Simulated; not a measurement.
# Collinear states of NiPt₃

Computed with DFT PBE, scalar-relativistic, plane waves, PAW.

```yaml
crystal:
  lattice:
    - [3.85504, 0.00000, 0.00000]
    - [0.00000, 3.85504, 0.00000]
    - [0.00000, 0.00000, 3.85504]
  atoms:
    - { symbol: Ni, position: [0.00000, 0.00000, 0.00000] }
    - { symbol: Pt, position: [0.00000, 0.50000, 0.50000] }
    - { symbol: Pt, position: [0.50000, 0.00000, 0.50000] }
    - { symbol: Pt, position: [0.50000, 0.50000, 0.00000] }
```

```json
{
 "plane-wave cutoff": "420 eV",
 "Γ-centred k-mesh": "12×12×12",
 "occupation rule": "Gaussian smearing, 0.1 eV",
 "list of starting moments (μB, in atom order)": "2 0 0 0",
 "check for lower electronic states after the SCF": "off"
}
```

Each order was relaxed in cell and atoms. A propagation vector, in units of the reciprocal vectors, doubles the cell, which takes an equally dense mesh. Site moments are spin moments in atom-centred spheres that scale with the neighbour distance. The states are those that the runs reached from these starts; a lower one can exist.

Starts tried: no spin; ferromagnetic; antiferromagnetic, doubled cell, propagation vector (1/2, 1/2, 1/2). Which state comes out lowest, and what are the moments?

The lowest state is antiferromagnetic, reached from the start “antiferromagnetic, doubled cell, propagation vector (1/2, 1/2, 1/2)”, with site moments (μB) Ni +0.88, Ni -0.88. The next state lies only 0.66 meV/atom higher, which mesh, smearing and relaxation can turn, so the order isn't settled.

| start | ends | energy above lowest (meV/atom) | site moments (μB) | gap on mesh (eV) | volume (Å³/atom) |
| --- | --- | --- | --- | --- | --- |
| no spin | non-magnetic | 13.5 | none over 0.05 | metal | 14.54 |
| ferromagnetic | ferromagnetic | 0.66 | Ni +0.70, Pt +0.14 (×3) | metal | 14.57 |
| antiferromagnetic, doubled cell, propagation vector (1/2, 1/2, 1/2) | antiferromagnetic | 0.00 | Ni +0.88, Ni -0.88 | metal | 14.58 |

Cost: 3 runs of about 5 core-minutes in all, on Arm Neoverse V2 (shared hosts).